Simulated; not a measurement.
Be2B

Level of theory: DFT, PBEsol, scalar-relativistic, no spin polarisation; plane waves to 420 eV with PAW datasets, 12×12×12 k-mesh, Gaussian smearing of 0.05 eV. The datasets are the program's generated set soft_2.

```
Be B
1.0
     0.00000    2.27689    2.27689
     2.27689    0.00000    2.27689
     2.27689    2.27689    0.00000
Be B
2 1
Direct
  0.25000 0.25000 0.25000
  0.75000 0.75000 0.75000
  0.00000 0.00000 0.00000
```

The chain of runs began from a cell as deposited in COD, expanded in volume.

Cell and atoms are those of this level's equilibrium.

Path: Γ–X–U | K–Γ–L–W–X, with Γ = (0.000, 0.000, 0.000), X = (0.500, 0.000, 0.500), U = (0.625, 0.250, 0.625), K = (0.375, 0.375, 0.750), L = (0.500, 0.500, 0.500), W = (0.500, 0.250, 0.750) in reciprocal vectors of the calculation's cell.

**Question.** Is it a metal or an insulator, and if it has a gap, where are the band edges on this path?

**Answer.** A metal: bands cross the Fermi level.

Levels between -3 and 5 eV from the Fermi level at the path's named points:
| point | below E_F (eV) | above E_F (eV) |
| --- | --- | --- |
| Γ |  | 2.84 2.84 2.84 4.53 4.53 4.53 |
| X | -2.52 -2.52 | 3.44 |
| U and K | -1.78 | 4.79 |
| L |  | 0.60 0.60 |
| W |  |  |

With 7 valence electrons in the calculation's cell and no magnetic order, the bands, two electrons each, can't all be full or empty: band theory demands a metal.

Spin polarisation wasn't tried. The relaxed cell is 7 % smaller in volume than the cell of this structure in the Crystallography Open Database (8.49 Å³/atom, 1963).

Time and hardware: the PBEsol single point behind this (3 atoms in its input) took 2.7 s (wall time) on 4 threads of Arm Neoverse N1. The command was `dft run input.yaml --threads 4 --pin off --max-ram 4096MiB --backend cpu --events-out ev --progress --plain --runs-dir out`. The host was shared, and the program was a development build.
